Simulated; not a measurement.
**NMR crystallography of TaNO: given against relaxed positions**

Start: a structure deposited in the COD, atoms as given.

```cif
data_TaNO
_symmetry_space_group_name_H-M 'P2_1/c'
_symmetry_Int_Tables_number 14
_cell_length_a 4.9900
_cell_length_b 5.0500
_cell_length_c 5.2000
_cell_angle_alpha 90.000
_cell_angle_beta 99.800
_cell_angle_gamma 90.000
loop_
_atom_site_label
_atom_site_type_symbol
_atom_site_symmetry_multiplicity
_atom_site_Wyckoff_symbol
_atom_site_fract_x
_atom_site_fract_y
_atom_site_fract_z
Ta Ta 4 e 0.2940 0.0460 0.2150
N N 4 e 0.4420 0.7440 0.4810
O O 4 e 0.0630 0.3280 0.3460
```

One atom of each set is listed.

Level of theory: DFT, PBE, plane waves and PAW (field gradients read without the response of the frozen cores, which leaves them typically 4 to 6 % off), scalar-relativistic, 420 eV cutoff, Γ-centred 5×5×5 k-points, Fermi–Dirac smearing 0.02 eV.

The largest force at the start is 1.6 eV/Å. Relaxing the ions at fixed cell moves them by 0.061 Å at most (atom 6, N) and 0.036 Å rms.

```json
{"site": "Ta", "moved (Å)": "0.005", "first shell before": "3 O at 2.02–2.16 Å, 4 N at 2.06–2.16 Å", "first shell after": "3 O at 2.02–2.16 Å, 4 N at 2.06–2.17 Å", "V_zz before (10²¹ V/m²)": "-13.12", "η before": "0.29"}
{"site": "N", "moved (Å)": "0.061", "first shell before": "4 Ta at 2.06–2.16 Å", "first shell after": "4 Ta at 2.06–2.17 Å", "V_zz before (10²¹ V/m²)": "1.07", "η before": "0.29"}
{"site": "O", "moved (Å)": "0.013", "first shell before": "3 Ta at 2.02–2.16 Å", "first shell after": "3 Ta at 2.02–2.16 Å", "V_zz before (10²¹ V/m²)": "-3.16", "η before": "0.69"}
```

Question: How do the gradients change?

Answer: 

```
site  V_zz after  η after  change of V_zz
  Ta      -12.08     0.77           +1.04
   N        1.15     0.48           +0.08
   O       -3.04     0.88           +0.12
```

The largest change of V_zz is on Ta, from -13.12 to -12.08. In per cent, |V_zz| changes by -8 on Ta, +7 on N, -4 on O (all sites that start above 0.5). Where |V_zz| stays above 0.1 and the axes keep their order, η moves most on N, from 0.29 to 0.48. On Ta V_xx and V_yy change places (or their axes turn by over 50°), so the two values of η hide a larger change.

Without spin–orbit coupling the gradients at and beside Ta can be off by some per cent, at some sites by more.
Before: At this cell the principal stresses reach 5 GPa in size with PBE, which can matter for small gradients.

Timing: of two timed runs behind this (inputs of 12 atoms), the shorter took 24 s of wall time and the longer 98 s, on one thread of Intel Xeon Platinum 8175M (Skylake/Cascade Lake). Launch command: `dft run input.yaml --threads 1 --pin off --max-ram 3072MiB --backend cpu --events-out ev --progress --plain --runs-dir out`. The hosts were shared, so the times are rough. The program was a development build.
